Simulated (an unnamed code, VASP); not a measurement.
## RbH in VASP and in the unnamed code

```
Rb H
1.0
     0.00000    2.89532    2.89532
     2.89532    0.00000    2.89532
     2.89532    2.89532    0.00000
Rb H
1 1
Direct
  0.00000 0.00000 0.00000
  0.50000 0.50000 0.50000
```

Alike in both runs: functional LDA; k mesh 8 × 8 × 8; occupations gaussian, width 0.02 eV; no spin polarisation.

The unnamed code relaxed the structure, and its values are those at the end. VASP's run is a single point on that final structure, the one shown.

```csv
,VASP,unnamed code
version,VASP 6.6.1,unnamed code
potentials or method,"VASP PAW LDA potentials, release 64 (Rb_sv, H)","scalar-relativistic, plane waves, PAW"
plane-wave cutoff (eV),520,420
valence electrons in the cell,10,10
```

```tsv
	VASP	unnamed code	unnamed code less VASP
gap on the k mesh at the Fermi level (eV)	2.42	2.43	+0.005
least direct gap on the mesh (eV)	2.42	2.43	+0.005
pressure (GPa)	0.0	0.0	0.00
```

A k mesh can miss the band edges.
